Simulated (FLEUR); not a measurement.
# HfS2 (P-3m1) in FLEUR: notebook, part 2 of 2

FLEUR MaX-R8.1 (later development tree). The steps go on from the part before.

**3. Equation of state, PBEsol, 21.77 Å³/atom (volume scaled by 0.94)**

Changes to inp.xml since step 2:

```diff
@@ -6,3 +6,3 @@
    <calculationSetup>
-      <cutoffs Kmax="5.3" Gmax="16.4" GmaxXC="16.4" numbands="0"/>
+      <cutoffs Kmax="5.44" Gmax="16.9" GmaxXC="16.9" numbands="0"/>
       <scfLoop itmax="60" minDistance="0.00001" maxIterBroyd="15" imix="Anderson" alpha="0.05" precondParam="0.0" spinf="2.0" sdNocoIR="T"/>
@@ -24,3 +24,3 @@
       <xi:include xmlns:xi="http://www.w3.org/2001/XInclude" href="sym.xml"> </xi:include>
-      <bulkLattice scale="1.0">
+      <bulkLattice scale="0.9795861087">
          <bravaisMatrix>
@@ -34,3 +34,3 @@
       <species name="Hafnium (Hf)" element="Hf" atomicNumber="72">
-         <mtSphere radius="2.59" gridPoints="857" logIncrement="0.016"/>
+         <mtSphere radius="2.52" gridPoints="857" logIncrement="0.016"/>
          <atomicCutoffs lmax="10" lnonsphr="8"/>
@@ -49,3 +49,3 @@
       <species name="Sulfur (S)" element="S" atomicNumber="16">
-         <mtSphere radius="1.85" gridPoints="613" logIncrement="0.019"/>
+         <mtSphere radius="1.8" gridPoints="613" logIncrement="0.019"/>
          <atomicCutoffs lmax="8" lnonsphr="6"/>
```

Potentials or basis: all-electron, FLAPW.

On the command line:

```
$ inpgen -f crystal.txt -profile fastHighL
$ # inp.xml edited to the form shown
$ fleur_MPI
```

What it wrote:

```text
Welcome to FLEUR        (www.flapw.de)
      MaX-Release 8.1          (www.max-centre.eu)

 ========== k-point set info ==========
 Selected k-point list: default-1
 k-point list type: mesh
 8 x 8 x 5
 Number of k points: 40

 ------------Calculation Setup---------------------------
 Number of MPI-tasks      :            1
 Number of PE/node        :            1
 Number of OMP-threads    :            1
 Most efficient MPI parallelization for:
           1           2           4           5           8          10          20          40
 Additional eigenvalue parallelization possible
 Number of basis functions:         1292
 Approximate size of matrices (H+S) per k-point:         0.025 GB
 --------------------------------------------------------
 Iteration:     1   Distance:      10.91389710 me/bohr^3
 Iteration:     2   Distance:       9.82496455 me/bohr^3
 Iteration:     3   Distance:       5.04740201 me/bohr^3
 Iteration:     4   Distance:       2.71588948 me/bohr^3
 Iteration:     5   Distance:       2.01218688 me/bohr^3
 Iteration:     6   Distance:       0.51281267 me/bohr^3
 Iteration:     7   Distance:       0.49215930 me/bohr^3
 Iteration:     8   Distance:       0.22568856 me/bohr^3
 Iteration:     9   Distance:       0.02719791 me/bohr^3
 Iteration:    10   Distance:       0.02055746 me/bohr^3
 Iteration:    11   Distance:       0.00434012 me/bohr^3
 Iteration:    12   Distance:       0.00329556 me/bohr^3
 Iteration:    13   Distance:       0.00033661 me/bohr^3
 Iteration:    14   Distance:       0.00008693 me/bohr^3
 Iteration:    15   Distance:       0.00003724 me/bohr^3
 Iteration:    16   Distance:       0.00003436 me/bohr^3
 Iteration:    17   Distance:       0.00001583 me/bohr^3
 Iteration:    18   Distance:       0.00000410 me/bohr^3

 ********************************************************************
 Run finished successfully
 Stop message:
   all done
 ********************************************************************
```

Wall time 8.1 min (1 thread of Arm Neoverse V1, shared host); peak memory 0.13 GiB.

What came out:

```
Free energy                                           : -432405.0718 eV
Band gap on the k mesh                                : 1.03 eV, indirect (least direct gap 1.79 eV)
Valence electrons inside the program's atomic spheres : Hf 23.80; S 3.25 (radii Hf 2.52, S 1.8 bohr)
```

Caveat: spin-orbit coupling is left out, which moves the levels of the heavy elements; an odd mesh through Γ misses points on the zone boundary, where band edges often lie; this functional lacks dispersion, which binds the layers, so the pressure and a relaxed spacing across them are unreliable.

**4. Equation of state, PBEsol, 22.23 Å³/atom (volume scaled by 0.96)**

Changes to inp.xml since step 3:

```diff
@@ -24,3 +24,3 @@
       <xi:include xmlns:xi="http://www.w3.org/2001/XInclude" href="sym.xml"> </xi:include>
-      <bulkLattice scale="0.9795861087">
+      <bulkLattice scale="0.9864848297">
          <bravaisMatrix>
```

On the command line:

```
$ inpgen -f crystal.txt -profile fastHighL
$ # inp.xml edited to the form shown
$ fleur_MPI
```

Run time: 8.6 min. Hardware: 1 thread of Arm Neoverse V1, shared host; peak memory 0.14 GiB.

Results (log left out):

- Free energy: -432405.1046 eV
- Band gap on the k mesh: 1.06 eV, indirect (least direct gap 1.81 eV)
- Valence electrons inside the program's atomic spheres: Hf 23.75; S 3.24 (radii Hf 2.52, S 1.8 bohr)

Caveat: spin-orbit coupling is left out, which moves the levels of the heavy elements; an odd mesh through Γ misses points on the zone boundary, where band edges often lie; this functional lacks dispersion, which binds the layers, so the pressure and a relaxed spacing across them are unreliable.

**5. Equation of state, PBEsol, 23.16 Å³/atom**

Changes to inp.xml since step 4:

```diff
@@ -24,3 +24,3 @@
       <xi:include xmlns:xi="http://www.w3.org/2001/XInclude" href="sym.xml"> </xi:include>
-      <bulkLattice scale="0.9864848297">
+      <bulkLattice scale="1.0000000000">
          <bravaisMatrix>
```

On the command line:

```
$ inpgen -f crystal.txt -profile fastHighL
$ # inp.xml edited to the form shown
$ fleur_MPI
```

Wall time 9.1 min (1 thread of Arm Neoverse V1, shared host); peak memory 0.14 GiB.

Results (log left out):

```yaml
Free_energy: -432405.1139 eV
Band_gap_on_the_k_mesh: 1.11 eV, indirect (least direct gap 1.83 eV)
Valence_electrons_inside_the_program's_atomic_spheres: Hf 23.67; S 3.22 (radii Hf 2.52, S 1.8 bohr)
```

Caveat: spin-orbit coupling is left out, which moves the levels of the heavy elements; an odd mesh through Γ misses points on the zone boundary, where band edges often lie; this functional lacks dispersion, which binds the layers, so the pressure and a relaxed spacing across them are unreliable.

**6. Equation of state, PBEsol, 24.08 Å³/atom (volume scaled by 1.04)**

Changes to inp.xml since step 5:

```diff
@@ -24,3 +24,3 @@
       <xi:include xmlns:xi="http://www.w3.org/2001/XInclude" href="sym.xml"> </xi:include>
-      <bulkLattice scale="1.0000000000">
+      <bulkLattice scale="1.0131594038">
          <bravaisMatrix>
```

Potentials or basis: all-electron, FLAPW.

On the command line:

```
$ inpgen -f crystal.txt -profile fastHighL
$ # inp.xml edited to the form shown
$ fleur_MPI
```

Run time: 10 min. Hardware: 1 thread of Arm Neoverse V1, shared host; peak memory 0.15 GiB.

Results (log left out):

```yaml
Free_energy: -432405.0598 eV
Band_gap_on_the_k_mesh: 1.15 eV, indirect (least direct gap 1.85 eV)
Valence_electrons_inside_the_program's_atomic_spheres: Hf 23.60; S 3.21 (radii Hf 2.52, S 1.8 bohr)
```

Caveat: spin-orbit coupling is left out, which moves the levels of the heavy elements; an odd mesh through Γ misses points on the zone boundary, where band edges often lie; this functional lacks dispersion, which binds the layers, so the pressure and a relaxed spacing across them are unreliable.

**7. Equation of state, PBEsol, 24.55 Å³/atom (volume scaled by 1.06)**

Changes to inp.xml since step 6:

```diff
@@ -24,3 +24,3 @@
       <xi:include xmlns:xi="http://www.w3.org/2001/XInclude" href="sym.xml"> </xi:include>
-      <bulkLattice scale="1.0131594038">
+      <bulkLattice scale="1.0196128224">
          <bravaisMatrix>
```

On the command line:

```
$ inpgen -f crystal.txt -profile fastHighL
$ # inp.xml edited to the form shown
$ fleur_MPI
```

Run time: 10 min. Hardware: 1 thread of Arm Neoverse V1, shared host; peak memory 0.15 GiB.

It converged, with:

```
Free energy                                           : -432405.0127 eV
Band gap on the k mesh                                : 1.17 eV, indirect (least direct gap 1.85 eV)
Valence electrons inside the program's atomic spheres : Hf 23.56; S 3.20 (radii Hf 2.52, S 1.8 bohr)
```

Caveat: spin-orbit coupling is left out, which moves the levels of the heavy elements; an odd mesh through Γ misses points on the zone boundary, where band edges often lie; this functional lacks dispersion, which binds the layers, so the pressure and a relaxed spacing across them are unreliable.

**8. Equation of state, PBEsol**

No new run: the results of the series are fitted here.

What came out:

```
Equilibrium volume                        : 22.81 Å³/atom
Bulk modulus at fixed shape and positions : 97 GPa
Pressure derivative of the bulk modulus   : 4.0 (rough: it moves with the points fitted)
```

Energy against volume, from the lowest point:
```csv
volume (Å³/atom),energy (meV/atom)
21.768,14.02
22.231,3.09
23.157,0.00
24.084,18.05
24.547,33.75
```

Caveat: the cell was scaled at fixed shape and fractional positions, which overstates the stiffness of a crystal with free parameters, most of all of layers and chains; this functional lacks dispersion, which binds the layers, so the pressure and a relaxed spacing across them are unreliable. The run has no spin-orbit coupling, so splittings on Hf are missing.

**9. Band structure, PBEsol, spin-orbit coupling, no magnetisation**

Changes to inp.xml since step 7:

```diff
@@ -6,3 +6,3 @@
    <calculationSetup>
-      <cutoffs Kmax="5.44" Gmax="16.9" GmaxXC="16.9" numbands="0"/>
+      <cutoffs Kmax="5.3" Gmax="16.4" GmaxXC="16.4" numbands="150"/>
       <scfLoop itmax="60" minDistance="0.00001" maxIterBroyd="15" imix="Anderson" alpha="0.05" precondParam="0.0" spinf="2.0" sdNocoIR="T"/>
@@ -11,3 +11,3 @@
       <magnetism jspins="1"/>
-      <soc l_soc="F" theta="0.0" phi="0.0" spav="F"/>
+      <soc l_soc="T" theta="0.0" phi="0.0" spav="F"/>
       <expertModes spex="0" secvar="F"/>
@@ -24,3 +24,3 @@
       <xi:include xmlns:xi="http://www.w3.org/2001/XInclude" href="sym.xml"> </xi:include>
-      <bulkLattice scale="1.0196128224">
+      <bulkLattice scale="1.0">
          <bravaisMatrix>
@@ -34,3 +34,3 @@
       <species name="Hafnium (Hf)" element="Hf" atomicNumber="72">
-         <mtSphere radius="2.52" gridPoints="857" logIncrement="0.016"/>
+         <mtSphere radius="2.59" gridPoints="857" logIncrement="0.016"/>
          <atomicCutoffs lmax="10" lnonsphr="8"/>
@@ -49,3 +49,3 @@
       <species name="Sulfur (S)" element="S" atomicNumber="16">
-         <mtSphere radius="1.8" gridPoints="613" logIncrement="0.019"/>
+         <mtSphere radius="1.85" gridPoints="613" logIncrement="0.019"/>
          <atomicCutoffs lmax="8" lnonsphr="6"/>
```

Input file crystal.txt:

```
HfS2
&input cartesian=F /
3.6396641800  0.0000000000  0.0000000000
-1.8198320900  3.1520416411  0.0000000000
0.0000000000  0.0000000000  6.0555624700
1.8897261246
1.0 1.0 1.0

3
72 0.0000000000  0.0000000000  0.0000000000
16 0.3333333333  0.6666666667  0.2360479500
16 0.6666666667  0.3333333333  0.7639520500

&soc 0.0 0.0 /
&kpt div1=6 div2=6 div3=4 gamma=T /
```

Changes to inp.xml (bands) since step 2:

```diff
@@ -6,3 +6,3 @@
    <calculationSetup>
-      <cutoffs Kmax="5.3" Gmax="16.4" GmaxXC="16.4" numbands="0"/>
+      <cutoffs Kmax="5.3" Gmax="16.4" GmaxXC="16.4" numbands="150"/>
       <scfLoop itmax="60" minDistance="0.00001" maxIterBroyd="15" imix="Anderson" alpha="0.05" precondParam="0.0" spinf="2.0" sdNocoIR="T"/>
@@ -11,3 +11,3 @@
       <magnetism jspins="1"/>
-      <soc l_soc="F" theta="0.0" phi="0.0" spav="F"/>
+      <soc l_soc="T" theta="0.0" phi="0.0" spav="F"/>
       <expertModes spex="0" secvar="F"/>
```

Potentials or basis: all-electron, FLAPW.

On the command line:

```
$ inpgen -f crystal.txt -profile fastHighL
$ # inp.xml edited to the form shown
$ fleur_MPI
$ fleur_MPI   # second run, on inp.xml (bands)
```

It took 11 min on 1 thread of Arm Neoverse V1, shared host; peak memory 0.3 GiB.

The run converged. Its results:

* Free energy: -432405.7571 eV
* Band gap on the k mesh: 1.03 eV, indirect (least direct gap 1.83 eV)
* Band gap along the path: 1.03 eV, indirect (least direct gap 1.83 eV)
* Valence electrons inside the program's atomic spheres: Hf 23.87; S 3.41 (radii Hf 2.59, S 1.85 bohr)

Levels at the corners of the path, in eV from the valence-band top:
```tsv
point	band 36	band 37	band 38	band 39	band 40	band 41
Γ	-0.05	0.00	0.00	1.83	1.83	1.88
M	-1.82	-1.26	-1.26	1.18	1.18	3.78
K	-2.08	-1.66	-1.66	2.45	2.45	3.49
Γ	-0.05	0.00	0.00	1.83	1.83	1.88
A	-0.22	-0.09	-0.09	1.82	1.82	1.85
L	-1.16	-0.89	-0.89	1.03	1.03	3.79
H	-1.83	-1.82	-1.82	2.61	2.61	3.21
A	-0.22	-0.09	-0.09	1.82	1.82	1.85
L	-1.16	-0.89	-0.89	1.03	1.03	3.79
M	-1.82	-1.26	-1.26	1.18	1.18	3.78
K	-2.08	-1.66	-1.66	2.45	2.45	3.49
H	-1.83	-1.82	-1.82	2.61	2.61	3.21
```

Core levels (eV from the Fermi level):
```tsv
atom	levels
1 Hf	1s1/2 -65172.3, 2s1/2 -11135.0, 2p1/2 -10634.7, 2p3/2 -9443.5, 3s1/2 -2533.2, 3p1/2 -2311.5, 3p3/2 -2056.2, 4s1/2 -506.2, 3d3/2 -1680.9, 3d5/2 -1625.2, 4p1/2 -415.4, 4p3/2 -356.9, 4d3/2 -207.7, 4d5/2 -197.0
2 S	1s1/2 -2394.1, 2s1/2 -204.0, 2p1/2 -149.9, 2p3/2 -148.7
3 S	1s1/2 -2394.1, 2s1/2 -204.0, 2p1/2 -149.9, 2p3/2 -148.7
```

Caveat: spin-orbit coupling is added in second variation on a limited number of bands; this functional lacks dispersion, which binds the layers, so the pressure and a relaxed spacing across them are unreliable.

**10. The runs side by side**

| task | spin | k mesh | gmax | muffin-tin radii | max iterations | mixing factor | mixer | kmax | gap on the mesh (eV) |
| --- | --- | --- | --- | --- | --- | --- | --- | --- | --- |
| band structure | off | 8 × 8 × 5 | 16.4 1/bohr | Hf 2.59, S 1.85 bohr | 60 | 0.05 | Anderson | 5.3 1/bohr | 1.11 |
| equation of state | off | 8 × 8 × 5 | 16.9 1/bohr | Hf 2.52, S 1.8 bohr | - | - | - | 5.44 1/bohr | - |
| band structure | SOC, no magnetisation | 6 × 6 × 4 | 16.4 1/bohr | Hf 2.59, S 1.85 bohr | 60 | 0.05 | Anderson | 5.3 1/bohr | 1.03 |

Alike in all rows: level PBEsol; potentials or basis all-electron, FLAPW; cell as given; smearing fermi-dirac 0.05 eV.

Caveats: this functional lacks dispersion, which binds the layers, so the pressure and a relaxed spacing across them are unreliable; spin-orbit coupling is left out, which moves the levels of the heavy elements (some runs); the cell was scaled at fixed shape and fractional positions, which overstates the stiffness of a crystal with free parameters, most of all of layers and chains (some runs); spin-orbit coupling is added in second variation on a limited number of bands (some runs).

Compare energies only between runs with the same functional and basis.

**11. Against experiment**

Step 2. Against the measured gap of HfS2, 1.96 eV (indirect; quoted in “Stress-Tuned Optical Transitions in Layered 1T-MX2 (M=Hf, Zr, Sn; X=S, Se) Crystals”, 2022, pmc:9565717), the calculated 1.09 eV is off by -0.87 eV. Spin-orbit coupling on Hf is left out. The value is that of PBEsol, without temperature or zero-point motion. Semilocal functionals fall short of measured gaps as a rule. The cell is a database's relaxed one, not the measured one, which moves gaps too.

Step 9. Measured gap of HfS2: 1.96 eV (indirect; quoted in “Stress-Tuned Optical Transitions in Layered 1T-MX2 (M= Hf, Zr, Sn; X= S, Se) Crystals”, 2022, arxiv:2210.12074). This calculation gives 1.03 eV (-0.93 eV). The value is that of PBEsol, without temperature or zero-point motion. Semilocal functionals fall short of measured gaps as a rule. The cell is a database's relaxed one, not the measured one, which moves gaps too.
